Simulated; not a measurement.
## Calculated ¹¹⁹Sn Mössbauer parameters for SnO2

Cell: a computed structure from the Materials Project (it need not be an observed phase), its atoms then relaxed with PBE in this cell.

```cif
data_SnO2
_symmetry_space_group_name_H-M 'Pnnm'
_symmetry_Int_Tables_number 58
_cell_length_a 4.7880
_cell_length_b 4.8666
_cell_length_c 3.2409
_cell_angle_alpha 90.000
_cell_angle_beta 90.000
_cell_angle_gamma 90.000
loop_
_atom_site_label
_atom_site_type_symbol
_atom_site_symmetry_multiplicity
_atom_site_Wyckoff_symbol
_atom_site_fract_x
_atom_site_fract_y
_atom_site_fract_z
Sn Sn 2 a 0.5000 0.5000 0.5000
O O 4 g 0.3042 0.3089 0.0000
```

One atom of each set is listed.

Computed with an electronic-structure code: DFT, PBE, plane waves and PAW, scalar-relativistic, 420 eV cutoff, Γ-centred 7×7×10 k-points, Fermi–Dirac smearing 0.01 eV.

Isomer shifts (against SnO₂) follow from the electron density at the nucleus, δ = α(ρ − ρ₀), with α = 0.099 mm s⁻¹ a₀³ and ρ₀ = 183191.44 a₀⁻³ from a line fitted to 8 measured compounds at this level of theory (rms miss 0.12 mm/s). ΔE_Q = ½eQV_zz(1 + η²/3)^½ with Q = -0.132 b for the 23.9 keV state.

Task: Where do the absorption lines lie?

Result: Sn (2 atoms a cell): δ = 0.06, |ΔE_Q| = 0.48 mm/s, a doublet at -0.18 and 0.30 mm/s.

Without spin–orbit coupling (the program notes it for Sn) the gradients can shift by some per cent, and by up to a factor of two, as the program warns.

The relaxation (4 steps) took 1.7 min of wall time (1.7 min of CPU time) and 0.51 GiB at its peak, on 1 thread of Arm Neoverse N1 (aarch64; 36 cores open to the job, memory cap 3.0 GiB, no GPU), a shared host with a load of 0.8 a core.
